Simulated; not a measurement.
# Gradients around a point defect in GaAs with Ti replacing Ga

Defect: Ti replacing Ga, cell charge +1, 54 atoms; a supercell of GaAs (zinc blende type, F-43m) built from an entry of the Crystallography Open Database (COD), with all atoms left at the host's positions.

Space group F-43m (No. 216); a = 16.9611 Å.

| site | Wyckoff | site symmetry | x | y | z |
| --- | --- | --- | --- | --- | --- |
| Ti | 4a | -43m | 0.0000 | 0.0000 | 0.0000 |
| Ga2 | 48h | ..m | 0.1667 | 0.0000 | 0.1667 |
| Ga5 | 16e | .3m | 0.3333 | 0.8333 | 0.1667 |
| Ga9 | 16e | .3m | 0.6667 | 0.6667 | 0.3333 |
| Ga15 | 24f | 2.mm | 0.5000 | 0.6667 | 0.5000 |
| As28 | 16e | .3m | 0.0833 | 0.9167 | 0.0833 |
| As29 | 24g | 2.mm | 0.2500 | 0.9167 | 0.2500 |
| As33 | 48h | ..m | 0.5833 | 0.7500 | 0.4167 |
| As41 | 16e | .3m | 0.4167 | 0.5833 | 0.4167 |
| As54 | 4c | -43m | 0.7500 | 0.2500 | 0.7500 |

One atom of each set is listed; the run and its k-mesh use a cell of 54 atoms with edges of 11.99, 11.99, 11.99 Å.

The numbers come from a DFT calculation (PBE, plane waves and PAW, scalar-relativistic, 420 eV cutoff, Γ-centred 2×2×2 k-points, Fermi–Dirac smearing 0.01 eV, cell charge +1).

C_Q = eQV_zz/h, which is 24.18 MHz for Q = 1 b and V_zz = 10²¹ V/m²; η = (V_xx − V_yy)/V_zz.

Moments used: Q(47Ti) = 302.0 mb; Q(75As) = 311.0 mb; Q(69Ga) = 171.0 mb.

Q: List the sites by distance from the defect with their parameters.

A: The run is not spin-polarised.

```csv
site,atoms alike,distance (Å),V_zz (10²¹ V/m²),η,C_Q (MHz)
Ti,1,0.00,0.00,–,0
As28,4,2.45,-9.97,0.00,-74.9
Ga2,12,4.00,1.95,0.21,8.07
As33,12,4.69,-1.09,0.05,-8.22
Ga15,6,5.65,0.18,0.98,0.752
As29,6,6.16,2.64,0.31,19.9
Ga5,4,6.92,-0.33,0.00,-1.35
As54,1,7.34,0.00,–,0
```

The nearest sites are listed, then the nearest (where missing) and the farthest of each element: 8 of 10 sites, with |V_zz| up to 0.35 on the others.

In the pure host every site is cubic and has no gradient, so all of these come from the defect and its images.

The impurity has 4 As at 2.45 Å.

The defect repeats with the cell of 54 atoms, so it feels its images. As29, Ga5 and As54 lie about as near to a second image as to the first, so V_zz and η there (zeros too) aren't those beside a lone defect. A uniform background compensates the cell's charge. With a gap of 0.4 eV on this mesh, small gradients can still move by 0.1 × 10²¹ V/m² or more as the k-mesh gets denser. The neighbours have not yet relaxed around the defect (largest force 0.33 eV/Å), and relaxing can change the values around it severalfold. Where η is near 1 the sign of V_zz means little.

Time and hardware: a run of the calculation behind this (54 atoms in its input) took 1.8 min (wall time) on 4 threads of Arm Neoverse V1, with a peak memory of 5.8 GiB. The command was `dft run input.yaml --threads 4 --pin off --max-ram 8192MiB --backend cpu --events-out ev --progress --plain --runs-dir out`. The machine was shared with other jobs. The program was a development build.
